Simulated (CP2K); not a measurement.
# Cu2O (Cuprite) (Pn-3m) in CP2K: a series of runs

One crystal, Cu2O (Cuprite), is run at these levels: LDA, PBE; tasks: relaxation of cell and atoms, single point.

All numbers are computed with CP2K 2026.2; they aren't measurements. Logs are shortened: lines on timing, memory, paths and dates and some standing lists are left out, and cuts for length are marked.

**What was measured.**

“Importance of surface oxygen vacancies for ultrafast hot carrier relaxation and transport in Cu2O”, 2021, arxiv:2103.03167 quotes, for a bulk crystal of Cu2O: band gap 2.17 eV (direct).

The results are compared with them further down.

**1. The structure**

It takes space group Pn-3m (No. 224, cubic). The conventional cell has a = 4.260 Å, b = 4.260 Å, c = 4.260 Å, α = 90.00°, β = 90.00°, γ = 90.00°. Cu (site symmetry -3m) is surrounded by 2 O at 1.84 Å. Around O (site symmetry -43m) lie 4 Cu at 1.84 Å.

**2. Relaxation of cell and atoms, LDA**

File cu2o_vcrelax.inp:

```
&GLOBAL
  PROJECT cu2o_vcrelax
  RUN_TYPE CELL_OPT
  PRINT_LEVEL LOW
&END GLOBAL
&FORCE_EVAL
  METHOD QS
  STRESS_TENSOR ANALYTICAL
  &DFT
    BASIS_SET_FILE_NAME BASIS_MOLOPT_UZH
    POTENTIAL_FILE_NAME GTH_POTENTIALS
    &MGRID
      CUTOFF 600
      REL_CUTOFF 60
      NGRIDS 5
    &END MGRID
    &QS
      METHOD GPW
      EPS_DEFAULT 1.0E-10
      EXTRAPOLATION USE_PREV_P
    &END QS
    &KPOINTS
      SCHEME MONKHORST-PACK 6 6 6
      GAMMA_CENTERED T
    &END KPOINTS
    &SCF
      SCF_GUESS ATOMIC
      EPS_SCF 1.0E-6
      MAX_SCF 100
      ADDED_MOS 30
      CHOLESKY OFF
      EPS_EIGVAL 1.0E-7
      &DIAGONALIZATION ON
        ALGORITHM STANDARD
      &END DIAGONALIZATION
      &MIXING ON
        METHOD BROYDEN_MIXING
        ALPHA 0.4
        BETA 1.5
        NBUFFER 8
      &END MIXING
      &SMEAR ON
        METHOD FERMI_DIRAC
        ELECTRONIC_TEMPERATURE [K] 580.226
      &END SMEAR
    &END SCF
    &XC
      &XC_FUNCTIONAL
        &LDA_X
        &END LDA_X
        &LDA_C_PW
        &END LDA_C_PW
      &END XC_FUNCTIONAL
    &END XC
    &PRINT
      &KPOINTS ON
      &END KPOINTS
      &MULLIKEN ON
        &EACH
          CELL_OPT 0
        &END EACH
        ADD_LAST NUMERIC
      &END MULLIKEN
      &MO ON
        ENERGIES T
        OCCUPATION_NUMBERS T
        &EACH
          QS_SCF 0
          CELL_OPT 0
        &END EACH
        ADD_LAST NUMERIC
      &END MO
    &END PRINT
  &END DFT
  &SUBSYS
    &CELL
      A 4.2600000000 0.0000000000 0.0000000000
      B 0.0000000000 4.2600000000 0.0000000000
      C 0.0000000000 0.0000000000 4.2600000000
      PERIODIC XYZ
    &END CELL
    &COORD
      Cu  3.1950000000 1.0650000000 3.1950000000
      Cu  3.1950000000 3.1950000000 1.0650000000
      Cu  1.0650000000 3.1950000000 3.1950000000
      Cu  1.0650000000 1.0650000000 1.0650000000
      O   2.1300000000 2.1300000000 2.1300000000
      O   0.0000000000 0.0000000000 0.0000000000
    &END COORD
    &KIND Cu
      BASIS_SET TZVP-MOLOPT-PBE-GTH-q11
      POTENTIAL GTH-PADE-q11
    &END KIND
    &KIND O
      BASIS_SET TZVP-MOLOPT-PBE-GTH-q6
      POTENTIAL GTH-PADE-q6
    &END KIND
    &PRINT
      &ATOMIC_COORDINATES ON
      &END ATOMIC_COORDINATES
      &CELL ON
      &END CELL
    &END PRINT
  &END SUBSYS
  &PRINT
    &FORCES ON
    &END FORCES
    &STRESS_TENSOR ON
    &END STRESS_TENSOR
  &END PRINT
&END FORCE_EVAL
&MOTION
  &CELL_OPT
    OPTIMIZER BFGS
    MAX_ITER 40
    MAX_FORCE [eV*angstrom^-1] 0.05
    RMS_FORCE [eV*angstrom^-1] 0.05
    MAX_DR 1.0E-2
    RMS_DR 1.0E-2
    EXTERNAL_PRESSURE [bar] 0.0
    PRESSURE_TOLERANCE [bar] 500
    KEEP_SPACE_GROUP T
  &END CELL_OPT
  &PRINT
    &TRAJECTORY ON
    &END TRAJECTORY
    &CELL ON
    &END CELL
    &FORCES ON
    &END FORCES
    &STRESS ON
    &END STRESS
    &RESTART OFF
    &END RESTART
    &RESTART_HISTORY OFF
    &END RESTART_HISTORY
  &END PRINT
&END MOTION
```

Potentials or basis: GTH_POTENTIALS Cu GTH-PADE-q11, O GTH-PADE-q6; TZVP-MOLOPT-PBE-GTH basis.

Run with:

```sh
$ OMP_NUM_THREADS=1 cp2k.psmp -i cu2o_vcrelax.inp -o cu2o_vcrelax.out
```

cu2o_vcrelax.out:

```text

 CP2K| version string:                                       CP2K version 2026.2
 CP2K| Input file name                                          cu2o_vcrelax.inp

 GLOBAL| Force Environment number                                              1
 GLOBAL| Basis set file name                                    BASIS_MOLOPT_UZH
 GLOBAL| Potential file name                                      GTH_POTENTIALS
 GLOBAL| MM Potential file name                                     MM_POTENTIAL
 GLOBAL| Coordinate file name                                      __STD_INPUT__
 GLOBAL| Method name                                                        CP2K
 GLOBAL| Project name                                               cu2o_vcrelax
 GLOBAL| Run type                                                       CELL_OPT
 GLOBAL| FFT library                                                       FFTW3
 GLOBAL| Diagonalization library                                       ScaLAPACK
 GLOBAL| Cholesky decomposition library                                ScaLAPACK
 GLOBAL| DGEMM library                                                      BLAS
 GLOBAL| Direct generalized diagonalization requested                          F
 GLOBAL| Matrix multiplication library                                 ScaLAPACK
 GLOBAL| Global print level                                                  LOW
 GLOBAL| Total number of message passing processes                             1
 GLOBAL| Number of threads for this process                                    1
 GLOBAL| CPU model name                                                  UNKNOWN

 CELL| Volume [angstrom^3]:                                            77.308776
 CELL| Vector a [angstrom]:       4.260     0.000     0.000   |a| =     4.260000
 CELL| Vector b [angstrom]:       0.000     4.260     0.000   |b| =     4.260000
 CELL| Vector c [angstrom]:       0.000     0.000     4.260   |c| =     4.260000
 CELL| Angle (b,c), alpha [degree]:                                    90.000000
 CELL| Angle (a,c), beta  [degree]:                                    90.000000
 CELL| Angle (a,b), gamma [degree]:                                    90.000000
 CELL| Numerically orthorhombic:                                             YES
 CELL| Periodicity                                                           XYZ

 CELL_REF| Volume [angstrom^3]:                                        77.308776
 CELL_REF| Vector a [angstrom     4.260     0.000     0.000   |a| =     4.260000
 CELL_REF| Vector b [angstrom     0.000     4.260     0.000   |b| =     4.260000
 CELL_REF| Vector c [angstrom     0.000     0.000     4.260   |c| =     4.260000
 CELL_REF| Angle (b,c), alpha [degree]:                                90.000000
 CELL_REF| Angle (a,c), beta  [degree]:                                90.000000
 CELL_REF| Angle (a,b), gamma [degree]:                                90.000000
 CELL_REF| Numerically orthorhombic:                                         YES
 CELL_REF| Periodicity                                                       XYZ

[... 8 lines left out ...]
 TOTAL NUMBERS AND MAXIMUM NUMBERS

  Total number of            - Atomic kinds:                                   2
                             - Atoms:                                          6
                             - Shell sets:                                     6
                             - Shells:                                        54
                             - Primitive Cartesian functions:                 34
                             - Cartesian basis functions:                    196
                             - Spherical basis functions:                    170

  Maximum angular momentum of- Orbital basis functions:                        3
                             - Local part of the GTH pseudopotential:          2
                             - Non-local part of the GTH pseudopotential:      4

 MODULE QUICKSTEP: ATOMIC COORDINATES IN ANGSTROM

   Atom Kind Element         X             Y             Z       Z(eff)     Mass
      1    1 Cu   29      3.195000      1.065000      3.195000  11.0000  63.5460
      2    1 Cu   29      3.195000      3.195000      1.065000  11.0000  63.5460
      3    1 Cu   29      1.065000      3.195000      3.195000  11.0000  63.5460
      4    1 Cu   29      1.065000      1.065000      1.065000  11.0000  63.5460
      5    2 O     8      2.130000      2.130000      2.130000   6.0000  15.9994
      6    2 O     8      0.000000      0.000000      0.000000   6.0000  15.9994

 SCF PARAMETERS         Density guess:                                    ATOMIC
                        --------------------------------------------------------
                        max_scf:                                             100
                        max_scf_history:                                       0
                        max_diis:                                              4
[... 457 lines left out ...]
 OPT| Maximum gradient                                              0.0011172119
 OPT| Convergence limit for maximum gradient                        0.0009723453
 OPT| Maximum gradient is converged                                           NO
 OPT|
 OPT| RMS gradient                                                  0.0003949940
 OPT| Convergence limit for RMS gradient                            0.0009723453
 OPT| RMS gradient is converged                                              YES
 OPT|
 OPT| Pressure deviation [bar]                                   5237.1478559311
 OPT| Pressure tolerance [bar]                                    500.0000000000
 OPT| Pressure is converged                                                   NO
 OPT| **************************************************************************

 --------------------------
 OPTIMIZATION STEP:      3
 --------------------------
[... 101 lines left out ...]
 OPT| Scaling factor                                                0.0000000000
 OPT| Step size                                                     0.0102066435
 OPT| Trust radius                                                  0.4724315332
 OPT| Decrease in energy                                                     YES
 OPT|
 OPT| Maximum step size                                             0.0102066435
 OPT| Convergence limit for maximum step size                       0.0100000000
 OPT| Maximum step size is converged                                          NO
 OPT|
 OPT| RMS step size                                                 0.0036085934
 OPT| Convergence limit for RMS step size                           0.0100000000
 OPT| RMS step size is converged                                             YES
 OPT|
 OPT| Maximum gradient                                              0.0000833334
 OPT| Convergence limit for maximum gradient                        0.0009723453
 OPT| Maximum gradient is converged                                          YES
 OPT|
 OPT| RMS gradient                                                  0.0000294628
 OPT| Convergence limit for RMS gradient                            0.0009723453
 OPT| RMS gradient is converged                                              YES
 OPT|
 OPT| Pressure deviation [bar]                                   -389.6368696998
 OPT| Pressure tolerance [bar]                                    500.0000000000
 OPT| Pressure is converged                                                  YES
 OPT| **************************************************************************

 --------------------------
 OPTIMIZATION STEP:      4
 --------------------------
[... 91 lines left out ...]
 OPT| **************************************************************************
 OPT| Step number                                                              4
 OPT| Optimization method                                                   BFGS
 OPT| Total energy [hartree]                                     -224.3439021931
 OPT| Internal pressure [bar]                                      -2.4963051839
 OPT| Effective energy change [hartree]                            -0.0000000892
 OPT| Predicted energy change [hartree]                            -0.0000000886
 OPT| Scaling factor                                                0.0000000000
 OPT| Step size                                                     0.0007084733
 OPT| Trust radius                                                  0.4724315332
 OPT| Decrease in energy                                                     YES
 OPT|
 OPT| Maximum step size                                             0.0007084733
 OPT| Convergence limit for maximum step size                       0.0100000000
 OPT| Maximum step size is converged                                         YES
 OPT|
 OPT| RMS step size                                                 0.0002504831
 OPT| Convergence limit for RMS step size                           0.0100000000
 OPT| RMS step size is converged                                             YES
 OPT|
 OPT| Maximum gradient                                              0.0000005338
 OPT| Convergence limit for maximum gradient                        0.0009723453
 OPT| Maximum gradient is converged                                          YES
 OPT|
 OPT| RMS gradient                                                  0.0000001887
 OPT| Convergence limit for RMS gradient                            0.0009723453
 OPT| RMS gradient is converged                                              YES
 OPT|
 OPT| Pressure deviation [bar]                                     -2.4963051839
 OPT| Pressure tolerance [bar]                                    500.0000000000
 OPT| Pressure is converged                                                  YES
 OPT| **************************************************************************

 *******************************************************************************
 ***                    GEOMETRY OPTIMIZATION COMPLETED                      ***
 *******************************************************************************

 write_final_structure: Optimization converged, writing XYZ file gladly:
  cu2o_vcrelax-FINAL-1_4.xyz

 write_final_structure: Optimization converged, writing CIF file gladly:
  cu2o_vcrelax-FINAL-1_4.cif

 write_final_structure: Done!

                    Reevaluating energy at the minimum

 CELL| Volume [angstrom^3]:                                            73.945534
 CELL| Vector a [angstrom]:       4.197     0.000     0.000   |a| =     4.197306
 CELL| Vector b [angstrom]:       0.000     4.197     0.000   |b| =     4.197306
 CELL| Vector c [angstrom]:       0.000     0.000     4.197   |c| =     4.197306
 CELL| Angle (b,c), alpha [degree]:                                    90.000000
 CELL| Angle (a,c), beta  [degree]:                                    90.000000
 CELL| Angle (a,b), gamma [degree]:                                    90.000000
 CELL| Numerically orthorhombic:                                             YES
 CELL| Periodicity                                                           XYZ
[... 925 lines left out ...]
 MO|     57               1.245556              33.893304               0.000000
 MO|     58               1.270827              34.580952               0.000000
 MO| Sum:                                                              55.999997
 MO| E(Fermi):            0.172484 a.u.          4.693530 eV

 [... the levels of further k-points ...]

 !-----------------------------------------------------------------------------!
                     Mulliken Population Analysis

 #  Atom  Element  Kind  Atomic population                           Net charge
       1     Cu       1         10.619098                              0.380902
       2     Cu       1         10.619115                              0.380885
       3     Cu       1         10.619118                              0.380882
       4     Cu       1         10.619135                              0.380865
       5     O        2          6.761767                             -0.761767
       6     O        2          6.761767                             -0.761767
 # Total charge                             56.000000                  0.000000

 !-----------------------------------------------------------------------------!

 ENERGY| Total FORCE_EVAL ( QS ) energy [hartree]           -224.343902193107937
```

Wall time 10 min (1 thread of Arm Neoverse V2, shared host); peak memory 1.1 GiB.

What came out:

* Free energy: -6104.7080 eV
* Relaxed volume: 12.32 Å³/atom
* Relaxed cell: a = 4.197 Å, b = 4.197 Å, c = 4.197 Å, α = 90.00°, β = 90.00°, γ = 90.00°
* Space group after relaxing (to 0.05 Å): Pn-3m (No. 224)
* Energy gained by relaxing: 10.5 meV/atom
* Ionic steps: 6
* Pressure after relaxing: 0.0 GPa
* Band gap on the k mesh: 0.57 eV, direct
* Mulliken charges: Cu +0.38; O -0.76 e

The path:
```
step  energy change (eV)  largest force (eV/Å)  volume (Å³)
   1              0.0000                0.0000        77.31
   2             -0.0126                0.0000        76.94
   3             -0.0628                0.0000        73.68
   4             -0.0633                0.0000        73.97
   5             -0.0633                0.0000        73.95
   6             -0.0633                0.0000        73.95
```

Final structure:
```
CELL_PARAMETERS angstrom
4.19731 0.00000 0.00000
0.00000 4.19731 0.00000
0.00000 0.00000 4.19731
ATOMIC_POSITIONS crystal
Cu 0.75000 0.25000 0.75000
Cu 0.75000 0.75000 0.25000
Cu 0.25000 0.75000 0.75000
Cu 0.25000 0.25000 0.25000
O 0.50000 0.50000 0.50000
O 0.00000 0.00000 0.00000
```

Caveat: Mulliken charges move with the basis; the basis of atomic orbitals isn't converged, which shifts pressures, moduli and gaps.

**3. Single point, PBE**

File cu2o_scf.inp:

```
&GLOBAL
  PROJECT cu2o_scf
  RUN_TYPE ENERGY_FORCE
  PRINT_LEVEL LOW
&END GLOBAL
&FORCE_EVAL
  METHOD QS
  STRESS_TENSOR ANALYTICAL
  &DFT
    BASIS_SET_FILE_NAME BASIS_MOLOPT_UZH
    POTENTIAL_FILE_NAME POTENTIAL_UZH
    &MGRID
      CUTOFF 600
      REL_CUTOFF 60
      NGRIDS 5
    &END MGRID
    &QS
      METHOD GPW
      EPS_DEFAULT 1.0E-10
    &END QS
    &KPOINTS
      SCHEME MONKHORST-PACK 6 6 6
      GAMMA_CENTERED T
      SYMMETRY T
      SYMMETRY_BACKEND SPGLIB
    &END KPOINTS
    &SCF
      SCF_GUESS ATOMIC
      EPS_SCF 1.0E-6
      MAX_SCF 100
      ADDED_MOS 30
      CHOLESKY OFF
      EPS_EIGVAL 1.0E-7
      &DIAGONALIZATION ON
        ALGORITHM STANDARD
      &END DIAGONALIZATION
      &MIXING ON
        METHOD BROYDEN_MIXING
        ALPHA 0.4
        BETA 1.5
        NBUFFER 8
      &END MIXING
      &SMEAR ON
        METHOD GAUSSIAN
        SIGMA [eV] 0.011
      &END SMEAR
    &END SCF
    &XC
      &XC_FUNCTIONAL
        &GGA_X_PBE
        &END GGA_X_PBE
        &GGA_C_PBE
        &END GGA_C_PBE
      &END XC_FUNCTIONAL
    &END XC
    &PRINT
      &KPOINTS ON
      &END KPOINTS
      &MULLIKEN ON
      &END MULLIKEN
      &MO ON
        ENERGIES T
        OCCUPATION_NUMBERS T
        &EACH
          QS_SCF 0
        &END EACH
        ADD_LAST NUMERIC
      &END MO
      &LOWDIN ON
      &END LOWDIN
      &HIRSHFELD ON
        SHAPE_FUNCTION DENSITY
      &END HIRSHFELD
    &END PRINT
  &END DFT
  &SUBSYS
    &CELL
      A 4.2600000000 0.0000000000 0.0000000000
      B 0.0000000000 4.2600000000 0.0000000000
      C 0.0000000000 0.0000000000 4.2600000000
      PERIODIC XYZ
    &END CELL
    &COORD
      SCALED
      Cu  0.7500000000 0.2500000000 0.7500000000
      Cu  0.7500000000 0.7500000000 0.2500000000
      Cu  0.2500000000 0.7500000000 0.7500000000
      Cu  0.2500000000 0.2500000000 0.2500000000
      O   0.5000000000 0.5000000000 0.5000000000
      O   0.0000000000 0.0000000000 0.0000000000
    &END COORD
    &KIND Cu
      BASIS_SET TZVP-MOLOPT-PBE-GTH-q11
      POTENTIAL GTH-PBE-q11
    &END KIND
    &KIND O
      BASIS_SET TZVP-MOLOPT-PBE-GTH-q6
      POTENTIAL GTH-PBE-q6
    &END KIND
    &PRINT
      &ATOMIC_COORDINATES ON
      &END ATOMIC_COORDINATES
      &CELL ON
      &END CELL
    &END PRINT
  &END SUBSYS
  &PRINT
    &FORCES ON
    &END FORCES
    &STRESS_TENSOR ON
    &END STRESS_TENSOR
  &END PRINT
&END FORCE_EVAL
```

Potentials or basis: POTENTIAL_UZH Cu GTH-PBE-q11, O GTH-PBE-q6; TZVP-MOLOPT-PBE-GTH basis.

Run with:

```sh
$ OMP_NUM_THREADS=1 cp2k.psmp -i cu2o_scf.inp -o cu2o_scf.out
```

It took 2.6 min on 1 thread of Arm Neoverse V2, shared host; peak memory 0.87 GiB.

The run converged. Its results:

- Free energy: -6072.9462 eV
- Pressure: 5.1 GPa
- Band gap on the k mesh: 0.47 eV, direct
- Mulliken charges: Cu +0.36; O -0.72 e
- Hirshfeld charges: Cu +0.09; O -0.19 e

Levels at points of the mesh, in eV from the valence-band top:
```csv
k point,band 24,band 25,band 26,band 27,band 28,band 29,band 30,band 31,band 32,band 33
"(0.00, 0.00, 0.00)",-1.38,-1.38,0.00,0.00,0.00,0.47,1.15,1.15,7.93,7.93
"(0.00, 0.00, 0.50)",-1.56,-1.36,-1.36,-0.38,-0.38,2.21,2.21,4.21,4.21,7.31
"(0.00, 0.50, 0.50)",-1.56,-1.38,-1.38,-0.64,-0.64,1.87,1.87,3.82,3.82,6.77
"(0.50, 0.50, 0.50)",-1.43,-0.98,-0.54,-0.54,-0.54,2.35,2.35,2.35,4.88,4.88
```

Caveat: Mulliken charges move with the basis; the basis of atomic orbitals isn't converged, which shifts pressures, moduli and gaps.

**4. Against experiment**

Step 3. Against the measured gap of Cu2O, 2.17 eV (direct; quoted in “Importance of surface oxygen vacancies for ultrafast hot carrier relaxation and transport in Cu2O”, 2021, arxiv:2103.03167), the calculated 0.47 eV is off by -1.70 eV. So large a miss can be the level of theory's own, or it may mean another phase, state or a wrong row. The value is that of PBE in an atomic basis (POTENTIAL_UZH Cu GTH-PBE-q11, O GTH-PBE-q6; TZVP-MOLOPT-PBE-GTH basis), whose error adds to the functional's, on a finite k mesh, which can miss the band edges, without temperature or zero-point motion. Semilocal functionals fall short of measured gaps as a rule.
